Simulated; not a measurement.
# SrCd: two-dimensional strain map

Method: DFT PBEsol, scalar-relativistic, plane waves, PAW. The runs took a 420 eV cutoff, a Γ-centred 12×12×12 mesh and Gaussian smearing (0.15 eV). No spin polarisation. Energies are free energies at this smearing, counted from the undisturbed cell; pressure is positive in compression.

Zero of the scan (as given, not relaxed at this level; it stands at -0.5 GPa, and it needn't be the usual structure):

```xyz
2
Lattice="4.0030 0.0000 0.0000 0.0000 4.0030 0.0000 0.0000 0.0000 4.0030" Properties=species:S:1:pos:R:3 pbc="T T T"
Sr    2.0015    2.0015    2.0015
Cd    0.0000    0.0000    0.0000
```

The cell is strained by p along both x and y and by q along z, fractional coordinates fixed. Points are written (p, q).

Energy above the undisturbed cell in meV/atom (a dash: not computed):

```
 p \ q  -0.030  -0.015  0.000  0.015  0.030
-0.030    13.8     8.2    4.4    2.4    2.2
-0.015     3.9     0.8   -0.6   -0.4    1.4
 0.000     0.1    -0.8    0.0    2.3    5.9
 0.015     1.9     2.8    5.5    9.7   15.1
 0.030     8.8    11.3   15.5   21.3   28.4
```

Pressure in GPa:

```csv
p \ q,-0.030,-0.015,0.000,0.015,0.030
-0.030,2.3,1.8,1.3,0.8,0.3
-0.015,1.2,0.8,0.3,-0.1,-0.5
0.000,0.3,-0.1,-0.5,-0.9,-1.2
0.015,-0.5,-0.9,-1.2,-1.6,-1.8
0.030,-1.2,-1.5,-1.8,-2.1,-2.4
```

Run times: 24 of the runs behind this (PBEsol single point; inputs of 2 atoms) needed 5 to 19 s of wall time each (median 13 s), on one thread of Arm Neoverse V1. Launch command: `dft run input.yaml --threads 1 --pin off --max-ram 2560MiB --backend cpu --events-out ev --progress --plain --runs-dir out`. The hosts were shared, and the program was a development build.
